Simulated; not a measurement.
What U does to MnSe (P63/mmc)

The geometry is a structure from the Materials Project, held fixed and not relaxed.

The runs share PBE, 10×10×6 k mesh, Fermi–Dirac smearing of 0.05 eV. PAW means the program on its default frozen-core files; LAPW is all-electron LAPW. Site moments are integrated in spheres about the atoms, whose radii differ between the methods.

The reference run was typed so:

```yaml
crystal:
  lattice:
    - [3.8593697997, 0.0, 0.0]
    - [-1.9296848998, 3.3423122891, 0.0]
    - [0.0, 0.0, 5.972411]
  atoms:
    - { symbol: Mn, position: [0.0, 0.0, 0.0], spin: 4.0 }
    - { symbol: Mn, position: [0.0, 0.0, 0.5], spin: 4.0 }
    - { symbol: Se, position: [0.6666666667, 0.3333333333, 0.25] }
    - { symbol: Se, position: [0.3333333333, 0.6666666667, 0.75] }
magnetization:
  spin_polarized: true
kpoints:
  mp_grid: { grid: [10, 10, 6] }
scf:
  occupations: { method: fermi_dirac, width: 0.05 }
hamiltonian:
  xc: pbe
  pseudopotentials: { kind: paw }
output:
  forces: true
  stress: true
  eigenvalues: true
  hubbard: { sites: [{ species: Mn, l: d }] }
  populations: true
```

Command: `dft run input.yaml --threads 2 --pin off --max-ram 6144MiB --backend cpu --events-out ev --progress --plain --runs-dir out`

The input for «second moment reversed; U = 4.5 eV on Mn d» by LAPW differs from it in these lines, output keys apart:

```diff
-    - { symbol: Mn, position: [0.0, 0.0, 0.5], spin: 4.0 }
+    - { symbol: Mn, position: [0.0, 0.0, 0.5], spin: -4.0 }
-  pseudopotentials: { kind: paw }
+  pseudopotentials: { kind: all_electron, lapw: { basis_error: 0.001 } }
+  hubbard: { sites: [{ species: Mn, l: d, u_eff: 4.5 }] }
```

U is Dudarev's effective value on Löwdin-orthogonalised free-atom orbitals with fully localised double counting, unless a row says otherwise (a row with U and J takes Liechtenstein's form); the search for lower states is left at its default. Gaps are Kohn–Sham gaps on the k mesh over both spins.

Without U, PAW counts the shell on its file's own orbitals, so that entry can be offset from the others.

| run | largest site moment PAW (μB) | largest site moment LAPW (μB) | gap PAW (eV) | gap LAPW (eV) | Mn d electrons PAW | electrons LAPW | P PAW (GPa) | P LAPW (GPa) |
| --- | --- | --- | --- | --- | --- | --- | --- | --- |
| no U | 3.97 | – | metal | – | 5.58 | – | -0.4 | – |
| second moment reversed; no U | 4.04 | 4.15 | 0.18 | 0.18 | 5.56 | 5.53 | -0.2 | -0.1 |
| second moment reversed; U = 1.5 eV on Mn d | 4.23 | – | 0.92 | – | 5.45 | – | 3.4 | – |
| second moment reversed; U = 3 eV on Mn d | 4.34 | 4.46 | 1.51 | 1.51 | 5.38 | 5.38 | 6.0 | 6.1 |
| second moment reversed; U = 4.5 eV on Mn d | 4.43 | 4.55 | 1.96 | 1.96 | 5.32 | 5.32 | 8.3 | 8.3 |
| second moment reversed; U = 7 eV on Mn d | 4.53 | – | 2.37 | – | 5.24 | – | 11.4 | – |
| second moment reversed; U = 3 eV on Mn d, standard search for lower states | 4.34 | – | 1.51 | – | 5.38 | – | 6.0 | – |

Give the eigenvalues of the occupation matrix of Mn1 d for «second moment reversed; U = 4.5 eV on Mn d» by PAW.

Majority spin: 0.99, 0.99, 0.99, 1.00, 1.00. Minority spin: 0.03, 0.03, 0.04, 0.13, 0.13.

These are results for the start and cell typed. The real compound can order otherwise, in a larger cell, or not at all, since semilocal functionals without spin fluctuations often overstate magnetism; near a collapse of the moment, mesh and smearing move it by tens of per cent. Left out because they may lie on a higher state: LAPW, no U; PAW, U = 1.5 eV on Mn d; PAW, U = 3 eV on Mn d; LAPW, U = 3 eV on Mn d; and 3 more.

Run times: 10 timed runs behind this (inputs of 4 atoms) needed 13 to 84 s of wall time each (median 19 s), on 2 threads of Arm Neoverse V2. The hosts were shared with other jobs. The program was a development build.
